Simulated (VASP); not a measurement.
A calculation with VASP 6.6.1 of ThSb2 (native input, structure from a POSCAR):

INCAR

```
ALGO = Normal
EDIFF = 1E-6
ENCUT = 520
GGA = PE
ISIF = 2
ISMEAR = 0
LASPH = T
LCHARG = F
LREAL = F
LWAVE = F
NELM = 60
PREC = Accurate
SIGMA = 0.05
```

Contents of KPOINTS:

```
k-points
0
Gamma
  6 6 3
```

The input POSCAR:

```
ThSb2
4.353
    1.000000000000      0.000000000000      0.000000000000
    0.000000000000      1.000000000000      0.000000000000
    0.000000000000      0.000000000000      2.107052607397
Th Sb
2 4
Direct
    0.5000000000      0.0000000000      0.7250000000
    0.0000000000      0.5000000000      0.2750000000
    0.5000000000      0.0000000000      0.3630000000
    0.0000000000      0.5000000000      0.6370000000
    0.5000000000      0.5000000000      0.0000000000
    0.0000000000      0.0000000000      0.0000000000
```

Potentials or basis: VASP PAW PBE potentials, release 64 (Th, Sb).

Command:

```console
$ cat potpaw_PBE.64/Th/POTCAR potpaw_PBE.64/Sb/POTCAR > POTCAR
$ mpirun -np 1 vasp_std > vasp.out
```

**Question.** Write the same calculation in another form: ASE script, structure from a POSCAR.

**Answer.** As run:

File run.py:

```python
from ase.calculators.vasp import Vasp
from ase.dft.bandgap import bandgap
from ase.io import read

atoms = read('POSCAR')
calc = Vasp(
    directory='calc',
    xc='pbe',
    pp='PBE',
    setups='materialsproject',
    prec='Accurate',
    encut=520,
    ediff=1e-06,
    ismear=0,
    sigma=0.05,
    lreal=False,
    lasph=True,
    nelm=60,
    algo='Normal',
    isif=2,
    lwave=False,
    lcharg=False,
    kpts=[6, 6, 3],
    gamma=True,
)
atoms.calc = calc

print('energy (eV):', atoms.get_potential_energy())
print('free energy (eV):', atoms.get_potential_energy(force_consistent=True))
print('forces (eV/A):')
print(atoms.get_forces())
print('stress (eV/A^3, Voigt):', atoms.get_stress())
print('Fermi level (eV):', calc.get_fermi_level())
gap, top, bottom = bandgap(calc)
print('band gap (eV):', gap, 'from (spin, k, band)', top, 'to', bottom)
```

Contents of POSCAR:

```
ThSb2
1.0
    4.3530000000      0.0000000000      0.0000000000
    0.0000000000      4.3530000000      0.0000000000
    0.0000000000      0.0000000000      9.1720000000
Th Sb
2 4
Direct
    0.5000000000      0.0000000000      0.7250000000
    0.0000000000      0.5000000000      0.2750000000
    0.5000000000      0.0000000000      0.3630000000
    0.0000000000      0.5000000000      0.6370000000
    0.5000000000      0.5000000000      0.0000000000
    0.0000000000      0.0000000000      0.0000000000
```

Potentials or basis: VASP PAW PBE potentials, release 64 (Th, Sb).

Launch:

```console
$ python run.py
```

Both were run:

|  | native input, structure from a POSCAR | ASE script, structure from a POSCAR |
| --- | --- | --- |
| Pressure | 2.5 GPa | 2.5 GPa |
| Largest force | 0.205 eV/Å | 0.205 eV/Å |
| Band gap on the k mesh | none (metal or under the smearing width) | none (metal or under the smearing width) |

Keys that steer only the numerical path or the files written may differ.

Caveat: spin-orbit coupling is left out, which moves the levels of the heavy elements.

Timing: of two timed runs behind this (PBE single point; inputs of 6 atoms), the shorter took 60 s of wall time and the longer 62 s, on one MPI rank of Intel Xeon Platinum 8488C (Sapphire Rapids). The hosts were shared with other jobs, which can slow a run.
